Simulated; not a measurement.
# FeHO2 (Pnma): local probes and further properties, part 2 of 2

Aim: for FeHO2 (Pnma) in the cell below, make these runs: field gradients and densities at the nuclei; the cell as listed in the source, atoms relaxed.

DFT PBE, scalar-relativistic, plane waves, PAW.

### 3 The cell as listed in the source

Contents of input.yaml:

```yaml
crystal:
  lattice:
    - [9.951, 0.0, 0.0]
    - [0.0, 3.0178, 0.0]
    - [0.0, 0.0, 4.5979]
  atoms:
    - { symbol: Fe, position: [0.849618719, 0.25, 0.0416943347], spin: 3.74 }
    - { symbol: Fe, position: [0.1503809247, 0.75, 0.9583057622], spin: -3.74 }
    - { symbol: Fe, position: [0.6503809247, 0.75, 0.5416942378], spin: -3.74 }
    - { symbol: Fe, position: [0.349618719, 0.25, 0.4583056653], spin: 3.74 }
    - { symbol: H, position: [0.0808368277, 0.25, 0.3995799645] }
    - { symbol: H, position: [0.9191630823, 0.75, 0.6004228731] }
    - { symbol: H, position: [0.4191630823, 0.75, 0.8995771269] }
    - { symbol: H, position: [0.5808368277, 0.25, 0.1004200355] }
    - { symbol: O, position: [0.2030785796, 0.25, 0.7104646196] }
    - { symbol: O, position: [0.7969212601, 0.75, 0.2895362771] }
    - { symbol: O, position: [0.2969212601, 0.75, 0.2104637229] }
    - { symbol: O, position: [0.7030785796, 0.25, 0.7895353804] }
    - { symbol: O, position: [0.0515758024, 0.25, 0.1974519515] }
    - { symbol: O, position: [0.9484248042, 0.75, 0.8025503448] }
    - { symbol: O, position: [0.4484248042, 0.75, 0.6974496552] }
    - { symbol: O, position: [0.5515758024, 0.25, 0.3025480485] }
basis:
  ecutwfc: 420
  ecutrho_ratio: 4
kpoints:
  mp_grid: { grid: [4, 8, 6] }
hamiltonian:
  xc: pbe
scf:
  occupations: { method: gaussian, width: 0.05 }
output:
  forces: true
  stress: true
  eigenvalues: true
  populations: true
  efg:
    contact_densities: true
    quadrupole_moments_barn: { O: -0.02558, Fe: 0.16, H: 0.00285783 }
magnetization:
  spin_polarized: true
relax:
  f_tol: 0.01
  max_steps: 40
```

The run is started by

```bash
$ dft run input.yaml --threads 4 --pin off --max-ram 10240MiB --backend cpu --events-out ev --progress --plain --runs-dir out
```

Log:

```text
Warning: output.stress: scf.convergence.dr2_threshold = 1e-7 eV (the SCF's general default) is looser than the 1.6e-9 eV advised for a printed stress (1e-10 eV for each atom of the cell: 16). What an SCF threshold leaves in a stress goes as its square root, and in the free energy as the threshold itself, and one threshold admits the most on a small cell: of the crystals measured, under no hybrid functional and no lock of the moments, on runs that ended without the residual-converged pass, on stresses that held no estimate of that error, the worst erred by over 100 MPa in a component at 1e-7 eV an atom and by under 5 at 1e-10. Every solve of this run answers to scf.convergence.dr2_threshold, and the tensor of one is reported: a single SCF on the reported geometry and on this run's grids (its basis.xc_grid and basis.ecutrho_ratio typed), with scf.convergence.dr2_threshold at 1.6e-9 eV or tighter, prints it and tightens no other solve. Else set scf.convergence.dr2_threshold to 1.6e-9 eV or tighter. The threshold is an SCF's pass mark: one that does not reach it within its budget of iterations ends unconverged, or closes short of it on a stop that the run arms, and scf.convergence.dr2_threshold's page says what that costs each kind of run
Warning: RAYON_NUM_THREADS=4 ignored (pool sized by the plan → 4); use --threads N
Engine: dft, aarch64-unknown-linux-gnu
Pseudopotentials: kind: paw
Pseudopotential: Fe, paw, valence charge 16, recommended cutoff 420 eV (normal), Fe.paw
Pseudopotential: H, paw, valence charge 1, recommended cutoff 420 eV (normal), H.paw
Pseudopotential: O, paw, valence charge 6, recommended cutoff 420 eV (normal), O.paw
Functional definition: PBE
  parameter kappa = 0.804
  parameter beta = 0.06672455060314922
  exchange = pbe_x(kappa = kappa, mu = beta*pi^2/3)
  correlation = pbe_c(beta = beta)
Crystal: 16 atoms, lattice volume = 138.076 Å³
Basis set: ecut = 420 eV, 2685 PW (Γ), exchange–correlation on 144×48×64 points (8 copies of the dense FFT grid, shifted against one another)
Bands: 82, of which v1, the nominal top of the filled ones, is band 58 counted from 1 (57 counted from 0)
Symmetry: 4 space group operations
Space group: Pmc21 (ITA 26), of the structure as read, at distance tolerance 5.2e-5 Å
Magnetic group: BNS 62.443 (UNI 541), of the structure as read, at distance tolerance 5.2e-5 Å
k-points: 60 of 192 (time reversal used)
Non-local potential: Fe, projectors of the file, l = 0: 3, l = 1: 2, l = 2: 3, l = 3: 1
Non-local potential: H, projectors of the file, l = 0: 2, l = 1: 1
Non-local potential: O, projectors of the file, l = 0: 2, l = 1: 2, l = 2: 1
PAW form: soft (Blöchl's): semilocal exchange-correlation on the pseudo side does not see the compensation charge
PAW one-centre angular grid: Fe, 590 points (default); XC on 64 Gauss nodes
PAW one-centre angular grid: H, 110 points (default); XC on 64 Gauss nodes
PAW one-centre angular grid: O, 110 points (default); XC on 64 Gauss nodes
Initial density: superposition of atomic densities (chi_scale 0.1, normalization cell, long waves kept (reshape's long-wave potential 0.10 eV rms))
Starting moments: Σ|m| = 14.96 μB on 4 of 16 sites
Starting magnetic order: antiferromagnet; an inversion exchanges its spin sublattices: spin-degenerate at every k-point
Initial wavefunctions: pseudopotential atomic-orbital guess
Functional: x = pbe(κ = 0.804, μ = 0.2195149727645171), c = pbe(β = 0.06672455060314922)
SCF iter   1: F=—  HF=-22525.769631 eV  |F-HF|=—  |Δ(HF+E_count)|=         —  Δρ=7.36e-2 (↑7.36e-2 ↓7.36e-2)  dr2=2.42e1  dr2_m=8.71e-1  M=-0.000 μB ∫|m|=14.370 μB  β_m=0.30  ethr=3.10e-3  ⟨swp⟩=5.7  Hψ=35629  notcnv=0  defer=64
Mixer restart at iter 1: flushing history
preconditioner: auto → Kerker (q_TF=auto, 2.650 Å⁻¹)  [metal: Δε(μ)=0.052 eV  Ē_g=13.392 eV  σ=0.050 eV  W_gap=0.43  n_scr=44 (ndim 8)  ℏωp=29.0 eV  f_vac=0.000  D(μ)=1.19/eV (n_scr^D=2)]
spin=Collinear: Kerker preconditioning applied to the charge; magnetization (m = ρ↑ − ρ↓) channel mixes plain (no charge-response kernel on spin).
SCF iter   2: F=—  HF=-22524.630509 eV  |F-HF|=—  |Δ(HF+E_count)|=    1.14e0  Δρ=3.79e-2 (↑3.79e-2 ↓3.79e-2)  dr2=6.89e0  dr2_m=5.78e-1  M=0.000 μB ∫|m|=14.897 μB  β_m=0.40  ethr=3.10e-3  ⟨swp⟩=3.0  Hψ=19756  notcnv=0  defer=1904
preconditioner: auto → Resta (q_TF=auto, 2.650 Å⁻¹)  ε∞=5.6  [insulator: Δε(μ)=0.112 eV  Ē_g=13.460 eV  σ=0.050 eV  W_gap=0.88  n_scr=44 (ndim 8)  ℏωp=29.0 eV  f_vac=0.000  D(μ)=0.15/eV (n_scr^D=0)  ε∞_Penn≈5.6]
spin=Collinear: Resta preconditioning applied to the charge; magnetization (m = ρ↑ − ρ↓) channel mixes plain (no charge-response kernel on spin).
SCF iter   3: F=—  HF=-22523.855211 eV  |F-HF|=—  |Δ(HF+E_count)|=   7.75e-1  Δρ=1.80e-2 (↑1.80e-2 ↓1.80e-2)  dr2=1.85e0  dr2_m=1.18e-1  M=0.000 μB ∫|m|=15.068 μB  β_m=0.58  ethr=3.10e-3  ⟨swp⟩=2.6  Hψ=16133  notcnv=0  defer=1870
SCF iter   4: F=—  HF=-22523.518583 eV  |F-HF|=—  |Δ(HF+E_count)|=   3.37e-1  Δρ=8.10e-3 (↑8.10e-3 ↓8.10e-3)  dr2=2.82e-1  dr2_m=1.75e-2  M=0.000 μB ∫|m|=15.378 μB  β_m=0.66  ethr=1.60e-3  ⟨swp⟩=2.5  Hψ=15908  notcnv=0  defer=1966
SCF iter   5: F=—  HF=-22523.589786 eV  |F-HF|=—  |Δ(HF+E_count)|=         —  Δρ=9.10e-3 (↑9.09e-3 ↓9.10e-3)  dr2=1.49e-1  dr2_m=6.59e-2  M=0.000 μB ∫|m|=15.762 μB  β_m=0.66  ethr=2.43e-4  ⟨swp⟩=2.8  Hψ=15514  notcnv=0  defer=2004
SCF iter   6: F=—  HF=-22523.598391 eV  |F-HF|=—  |Δ(HF+E_count)|=   8.60e-3  Δρ=4.21e-3 (↑4.21e-3 ↓4.20e-3)  dr2=3.22e-2  dr2_m=1.54e-2  M=0.000 μB ∫|m|=15.791 μB  β_m=0.83  ethr=1.29e-4  ⟨swp⟩=2.5  Hψ=14398  notcnv=0  defer=2004
SCF iter   7: F=—  HF=-22523.609005 eV  |F-HF|=—  |Δ(HF+E_count)|=   1.06e-2  Δρ=1.06e-3 (↑1.06e-3 ↓1.04e-3)  dr2=3.35e-3  dr2_m=4.35e-4  M=0.000 μB ∫|m|=15.740 μB  β_m=0.82  ethr=2.78e-5  ⟨swp⟩=2.2  Hψ=15401  notcnv=0  defer=2012
SCF iter   8: F=—  HF=-22523.609247 eV  |F-HF|=—  |Δ(HF+E_count)|=   2.42e-4  Δρ=4.22e-4 (↑3.81e-4 ↓4.22e-4)  dr2=6.61e-4  dr2_m=5.87e-5  M=-0.000 μB ∫|m|=15.739 μB  β_m=0.91  ethr=2.89e-6  ⟨swp⟩=2.2  Hψ=12742  notcnv=0  defer=2012
SCF iter   9: F=—  HF=-22523.609556 eV  |F-HF|=—  |Δ(HF+E_count)|=   3.09e-4  Δρ=2.65e-4 (↑1.97e-4 ↓2.65e-4)  dr2=2.22e-4  dr2_m=6.48e-6  M=0.000 μB ∫|m|=15.739 μB  β_m=0.72  ethr=5.70e-7  ⟨swp⟩=2.0  Hψ=15130  notcnv=0  defer=2028
SCF iter  10: F=—  HF=-22523.609561 eV  |F-HF|=—  |Δ(HF+E_count)|=   5.58e-6  Δρ=1.04e-4 (↑1.04e-4 ↓8.63e-5)  dr2=3.68e-5  dr2_m=1.46e-6  M=0.000 μB ∫|m|=15.739 μB  β_m=0.69  ethr=1.91e-7  ⟨swp⟩=2.5  Hψ=14885  notcnv=0  defer=2028
SCF iter  11: F=—  HF=-22523.609579 eV  |F-HF|=—  |Δ(HF+E_count)|=   1.77e-5  Δρ=3.00e-5 (↑3.00e-5 ↓2.93e-5)  dr2=4.59e-6  dr2_m=1.30e-7  M=0.000 μB ∫|m|=15.739 μB  β_m=0.84  ethr=3.17e-8  ⟨swp⟩=2.1  Hψ=13994  notcnv=0  defer=2028
SCF iter  12: F=—  HF=-22523.609583 eV  |F-HF|=—  |Δ(HF+E_count)|=   3.91e-6  Δρ=1.06e-5 (↑1.06e-5 ↓1.01e-5)  dr2=2.48e-7  dr2_m=8.74e-8  M=0.000 μB ∫|m|=15.739 μB  β_m=0.90  ethr=3.95e-9  ⟨swp⟩=2.0  Hψ=13914  notcnv=0  defer=2028
SCF iter  13: F=-22523.609582 eV  HF=-22523.609584 eV  |F-HF|=1.24e-6  |Δ(HF+E_count)|=   4.86e-7  Δρ=2.22e-5 (↑2.22e-5 ↓1.76e-5)  dr2=1.36e-6  dr2_m=1.78e-7  M=0.000 μB ∫|m|=15.740 μB  ethr=2.14e-10  ⟨swp⟩=8.7  Hψ=47165  notcnv=0
SCF 1 converged in 13 iterations: F = -22523.609582 eV  dr2 = 1.36e-6
relax step   1: F+E_penalty+E_count = -22523.60958227 eV  Δ(F+E_penalty+E_count) = +0.000e0 eV  max|allowed force component| = 5.429e-1 eV/Å  Δτ_max = 0.0000 Å  (13 SCF iters, dr2 threshold 2.50e-6 eV, accepted)
[... 13 lines left out ...]
relax step   2: F+E_penalty+E_count = -22523.63010737 eV  Δ(F+E_penalty+E_count) = -2.053e-2 eV  max|allowed force component| = 1.945e-1 eV/Å  Δτ_max = 0.0301 Å  (6 SCF iters, dr2 threshold 1.84e-5 eV, accepted)
[... 9 lines left out ...]
relax step   3: F+E_penalty+E_count = -22523.63382001 eV  Δ(F+E_penalty+E_count) = -3.713e-3 eV  max|allowed force component| = 3.633e-2 eV/Å  Δτ_max = 0.0063 Å  (6 SCF iters, dr2 threshold 2.37e-6 eV, accepted)
[... 12 lines left out ...]
relax step   4: F+E_penalty+E_count = -22523.63484106 eV  Δ(F+E_penalty+E_count) = -1.021e-3 eV  max|allowed force component| = 2.431e-2 eV/Å  Δτ_max = 0.0076 Å  (9 SCF iters, accepted)
[... 11 lines left out ...]
relax step   5: F+E_penalty+E_count = -22523.63547169 eV  Δ(F+E_penalty+E_count) = -6.306e-4 eV  max|allowed force component| = 1.231e-2 eV/Å  Δτ_max = 0.0112 Å  (8 SCF iters, accepted)
[... 10 lines left out ...]
relax step   6: F+E_penalty+E_count = -22523.63551725 eV  Δ(F+E_penalty+E_count) = -4.555e-5 eV  max|allowed force component| = 5.082e-3 eV/Å  Δτ_max = 0.0025 Å  (7 SCF iters, accepted)
SCF converged after 7 iterations
Magnetization: 0.0000 μB (58.0000 up, 58.0000 down)
Absolute magnetization: 15.8278 μB (∫|ρ↑−ρ↓|, with the PAW one-centre terms)
Spin contamination: 8.2529 ħ² per cell (⟨S²⟩ above its minimum at these occupations)
Per-site moments (μB) at R_I (Å): [(3.3715139995820937, 0.7728834753749971), (-3.3715394276494233, 0.7728921508452018), (-3.3715394276494224, 0.7728921508452017), (3.371513999582097, 0.7728834753749971), (0.0006149413513901771, 0.40794584605918366), (-0.0006150107848794742, 0.40794648104311354), (-0.0006150107848795246, 0.40794648104311415), (0.0006149413513898572, 0.40794584605918366), (-0.04682356854487776, 0.7555053728129247), (0.046831826904011956, 0.7554989697948864), (0.04683182690401174, 0.7554989697948857), (-0.046823568544877674, 0.7555053728129245), (-0.03853283396072669, 0.40794584605918366), (0.03853220524273344, 0.40794648104311354), (0.038532205242733396, 0.40794648104311415), (-0.038532833960726535, 0.40794584605918366)]
Free energy (F): -22523.635517 eV
Harris-Foulkes:  -22523.635517 eV  (|F-HF|=3.86e-10)
Internal energy: -22523.635517 eV  (E = F + TS)
E sigma→0 (E₀):  -22523.635517 eV
Fermi energy:    9.038801 eV
--- Per-component energies (eV) ---
  E_band       = -1555.632650
  E_kinetic    = 2805.542727
  E_local      = -14631.501034  (includes V_loc(G=0)·N_el)
  E_nonlocal   = 1293.079486
  E_hartree    = 5922.242097
  E_xc         = -1083.003575
  E_vxc        = -1387.159716  (∫ρ·V_xc dr)
  E_paw        = -6734.309750  (= ΣΔE_a)
  E_vpaw       = -1480.098487  (= ΣTr[D̂ρ^β])
  E_aug_tail   = 0.017956  (compensation charges beyond the density's cutoff)
  E_ewald      = -10095.703424
  E_smearing   = -0.000000  (= −TS)
  E_closure    = 0.000000  (closes the sum)
  Σ components = -22523.635517   (vs F -22523.635517, Δ=0.00e0)
--- Forces (eV/Å), atoms counted from 1 ---
  atom   1  Fe    -0.00077944     0.00000000    -0.00500691
  atom   2  Fe     0.00095212    -0.00000000     0.00508208
  atom   3  Fe     0.00095212     0.00000000    -0.00508208
  atom   4  Fe    -0.00077944    -0.00000000     0.00500691
  atom   5  H      0.00079560    -0.00000000     0.00005586
  atom   6  H     -0.00080770     0.00000000    -0.00002156
  atom   7  H     -0.00080770    -0.00000000     0.00002156
  atom   8  H      0.00079560     0.00000000    -0.00005586
  atom   9  O      0.00333397     0.00000000    -0.00448769
  atom  10  O     -0.00352562     0.00000000     0.00461669
  atom  11  O     -0.00352562    -0.00000000    -0.00461669
  atom  12  O      0.00333397     0.00000000     0.00448769
  atom  13  O      0.00004411    -0.00000000    -0.00109591
  atom  14  O     -0.00000954     0.00000000     0.00110590
  atom  15  O     -0.00000954    -0.00000000    -0.00110590
  atom  16  O      0.00004411     0.00000000     0.00109591
  max |Σ_I F_I| component: 6.99e-6 eV/Å
--- Stress (GPa, compression-positive) ---
        2.344958       0.000000       0.000000
        0.000000       1.397107       0.000000
        0.000000       0.000000       2.512225
  P = ⅓ Tr σ = 2.0848 GPa (20.848 kbar)
--- PAW observables at the nuclei: V_zz in 10²¹ V/m², potentials from the cell's mean, atoms counted from 1 ---
  atom   1  Fe V_zz =    +3.004383   η = 0.1076   by run symmetry: allowed   C_q = +11.6233 MHz
            electrostatic potential = -3202.024987 V   contact ρ = 100567.030790 e/Å³   contact ρ_s (e/Å³): all electrons -3.878102, valence +5.177636
  atom   2  Fe V_zz =    +3.004127   η = 0.1074   by run symmetry: allowed   C_q = +11.6223 MHz
            electrostatic potential = -3202.024833 V   contact ρ = 100567.030515 e/Å³   contact ρ_s (e/Å³): all electrons +3.878144, valence -5.177614
  atom   3  Fe V_zz =    +3.004127   η = 0.1074   by run symmetry: allowed   C_q = +11.6223 MHz
            electrostatic potential = -3202.024833 V   contact ρ = 100567.030515 e/Å³   contact ρ_s (e/Å³): all electrons +3.878144, valence -5.177614
  atom   4  Fe V_zz =    +3.004383   η = 0.1076   by run symmetry: allowed   C_q = +11.6233 MHz
            electrostatic potential = -3202.024987 V   contact ρ = 100567.030790 e/Å³   contact ρ_s (e/Å³): all electrons -3.878102, valence +5.177636
  atom   5  H  V_zz =    +3.386879   η = 0.0157   by run symmetry: allowed   C_q = +0.2340 MHz
            electrostatic potential = -40.882250 V   contact ρ = 2.878718 e/Å³   contact ρ_s (e/Å³): all electrons +0.011214, valence +0.011161
  atom   6  H  V_zz =    +3.386824   η = 0.0157   by run symmetry: allowed   C_q = +0.2340 MHz
            electrostatic potential = -40.882278 V   contact ρ = 2.878706 e/Å³   contact ρ_s (e/Å³): all electrons -0.011214, valence -0.011162
  atom   7  H  V_zz =    +3.386824   η = 0.0157   by run symmetry: allowed   C_q = +0.2340 MHz
            electrostatic potential = -40.882278 V   contact ρ = 2.878706 e/Å³   contact ρ_s (e/Å³): all electrons -0.011214, valence -0.011162
  atom   8  H  V_zz =    +3.386879   η = 0.0157   by run symmetry: allowed   C_q = +0.2340 MHz
            electrostatic potential = -40.882250 V   contact ρ = 2.878718 e/Å³   contact ρ_s (e/Å³): all electrons +0.011214, valence +0.011161
  atom   9  O  V_zz =    -3.901543   η = 0.4880   by run symmetry: allowed   C_q = +2.4132 MHz
            electrostatic potential = -622.748405 V   contact ρ = 2158.312743 e/Å³   contact ρ_s (e/Å³): all electrons -0.461479, valence -0.529823
  atom  10  O  V_zz =    -3.901602   η = 0.4880   by run symmetry: allowed   C_q = +2.4132 MHz
            electrostatic potential = -622.748559 V   contact ρ = 2158.312759 e/Å³   contact ρ_s (e/Å³): all electrons +0.461495, valence +0.529852
  atom  11  O  V_zz =    -3.901602   η = 0.4880   by run symmetry: allowed   C_q = +2.4132 MHz
            electrostatic potential = -622.748559 V   contact ρ = 2158.312759 e/Å³   contact ρ_s (e/Å³): all electrons +0.461495, valence +0.529852
  atom  12  O  V_zz =    -3.901543   η = 0.4880   by run symmetry: allowed   C_q = +2.4132 MHz
            electrostatic potential = -622.748405 V   contact ρ = 2158.312743 e/Å³   contact ρ_s (e/Å³): all electrons -0.461479, valence -0.529823
  atom  13  O  V_zz =    +8.447360   η = 0.1985   by run symmetry: allowed   C_q = -5.2249 MHz
            electrostatic potential = -622.785125 V   contact ρ = 2156.354470 e/Å³   contact ρ_s (e/Å³): all electrons -0.446027, valence -0.574299
  atom  14  O  V_zz =    +8.447272   η = 0.1985   by run symmetry: allowed   C_q = -5.2248 MHz
            electrostatic potential = -622.785149 V   contact ρ = 2156.354488 e/Å³   contact ρ_s (e/Å³): all electrons +0.446023, valence +0.574292
  atom  15  O  V_zz =    +8.447272   η = 0.1985   by run symmetry: allowed   C_q = -5.2248 MHz
            electrostatic potential = -622.785149 V   contact ρ = 2156.354488 e/Å³   contact ρ_s (e/Å³): all electrons +0.446023, valence +0.574292
  atom  16  O  V_zz =    +8.447360   η = 0.1985   by run symmetry: allowed   C_q = -5.2249 MHz
            electrostatic potential = -622.785125 V   contact ρ = 2156.354470 e/Å³   contact ρ_s (e/Å³): all electrons -0.446027, valence -0.574299
--- Band table (eV; the first three rows and the last of 120) ---
  k-point 0 ↑: bands = ["-81.4224", "-81.4224", "-77.0422", "-77.0422", "-47.5063", "-47.5063", "-47.3957", "-47.3957", "-47.3481", "-47.3481", "-43.1787", "-43.1786", "-43.1439", "-43.1439", "-43.1093", "-43.1093", "-11.4245", "-11.1193", "-10.6215", "-10.3164", "-9.6243", "-9.5177", "-9.2450", "-9.2089", "0.1015", "0.4929", "1.7806", "1.9369", "2.1982", "2.9987", "3.1011", "3.3430", "3.3580", "3.7913", "4.0978", "4.1330", "4.3176", "4.3188", "4.3373", "4.4869", "4.7298", "5.0007", "5.3250", "5.5664", "5.7170", "5.8174", "6.0170", "6.0953", "6.2807", "6.3642", "6.7707", "6.8784", "6.8802", "7.0438", "7.8350", "8.2896", "8.3254", "8.8140", "9.2711", "9.2787", "9.8386", "9.9321", "10.0639", "10.1476", "11.1889", "11.4575", "11.5110", "11.6624", "12.8510", "15.1020", "15.5131", "17.0026", "17.8235", "18.9308", "18.9406", "19.1684", "19.8525", "20.5425", "20.7087", "20.8845", "21.2928", "21.6786"]
[... 3 lines left out ...]
--- Relaxed structure (6 steps of the walk, 6 accepted, 0 SCFs on fresh bases) ---
  F+E_penalty+E_count = -22523.63551725 eV   max|allowed force component| = 5.082e-3 eV/Å
  atoms:
    - { symbol: Fe, position: [0.8506257106928575, 0.24999999999999994, 0.04317116896028229] }
    - { symbol: Fe, position: [0.1493736402606319, 0.7499999999999999, 0.956827121115016] }
    - { symbol: Fe, position: [0.6493736402606318, 0.7499999999999999, 0.5431728788849838] }
    - { symbol: Fe, position: [0.3506257106928577, 0.24999999999999994, 0.45682883103971766] }
    - { symbol: H, position: [0.08193187998898119, 0.24999999999999994, 0.4052249926511096] }
    - { symbol: H, position: [0.9180679683761561, 0.7499999999999999, 0.5947715029498676] }
    - { symbol: H, position: [0.41806796837615595, 0.7499999999999999, 0.9052284970501323] }
    - { symbol: H, position: [0.5819318799889812, 0.24999999999999994, 0.09477500734889036] }
    - { symbol: O, position: [0.2020263670973187, 0.24999999999999994, 0.7070848941030758] }
    - { symbol: O, position: [0.7979746235168487, 0.7499999999999999, 0.292913927926576] }
    - { symbol: O, position: [0.2979746235168487, 0.7499999999999999, 0.207086072073424] }
    - { symbol: O, position: [0.7020263670973186, 0.24999999999999994, 0.792915105896924] }
    - { symbol: O, position: [0.05134729034089196, 0.24999999999999994, 0.20057409930216977] }
    - { symbol: O, position: [0.9486525197263136, 0.7499999999999999, 0.7994227749795554] }
    - { symbol: O, position: [0.44865251972631376, 0.7499999999999999, 0.7005772250204445] }
    - { symbol: O, position: [0.5513472903408918, 0.24999999999999994, 0.2994259006978301] }
--- Löwdin populations: 16 sites ---
  site symbol       q [e]    m [muB]
     0     Fe     14.5873     3.6221
     1     Fe     14.5873    -3.6222
     2     Fe     14.5873    -3.6222
     3     Fe     14.5873     3.6221
     4      H      0.6361     0.0019
     5      H      0.6361    -0.0019
     6      H      0.6361    -0.0019
     7      H      0.6361     0.0019
     8      O      6.7994    -0.0682
     9      O      6.7994     0.0682
    10      O      6.7994     0.0682
    11      O      6.7994    -0.0682
    12      O      6.8180    -0.1146
    13      O      6.8180     0.1146
    14      O      6.8180     0.1146
    15      O      6.8180    -0.1146
  spilling = 0.005491 (of n_electrons = 116.000000)
```

It took 4.4 min on 4 threads of Arm Neoverse V2, shared host; peak memory 1.4 GiB.

How the relaxation went:

```
step  energy from step 1 (meV/atom)  largest force component (eV/Å)
   1                            0.0                           0.543
   2                           -1.3                           0.195
   3                           -1.5                           0.036
   4                           -1.6                           0.024
   5                           -1.6                           0.012
   6                           -1.6                           0.005
```

Step 1 is the start. The run keeps the 4 symmetry operations that it found, so it can't reach a distortion that breaks them.

This gives: volume 8.630 Å³/atom, pressure 2.08 GPa, gap on the mesh 0.46 eV, moments in the atoms' spheres Fe 3.37, -3.37 μB.

```
site  Vzz (10²¹ V/m²)     η  isotope  CQ (MHz)
 Fe1            3.004  0.11     57Fe     11.62
 Fe2            3.004  0.11     57Fe     11.62
 Fe3            3.004  0.11     57Fe     11.62
 Fe4            3.004  0.11     57Fe     11.62
  H5            3.387  0.02       2H      0.23
  H6            3.387  0.02       2H      0.23
  H7            3.387  0.02       2H      0.23
  H8            3.387  0.02       2H      0.23
  O9           -3.902  0.49      17O      2.41
 O10           -3.902  0.49      17O      2.41
 O11           -3.902  0.49      17O      2.41
 O12           -3.902  0.49      17O      2.41
 O13            8.447  0.20      17O     -5.22
 O14            8.447  0.20      17O     -5.22
 O15            8.447  0.20      17O     -5.22
 O16            8.447  0.20      17O     -5.22
```

### 4 Outcome

This closing draws on all 2 parts.

```
                            quantity                    value
              largest field gradient  8.72 × 10²¹ V/m² at O13
largest field gradient (listed cell)  8.45 × 10²¹ V/m² at O13
         pressure at the listed cell                  2.1 GPa
```

What this shows: At the listed cell this level shows 2.1 GPa: it wants a larger volume, 8.82 against 8.63 Å³/atom.
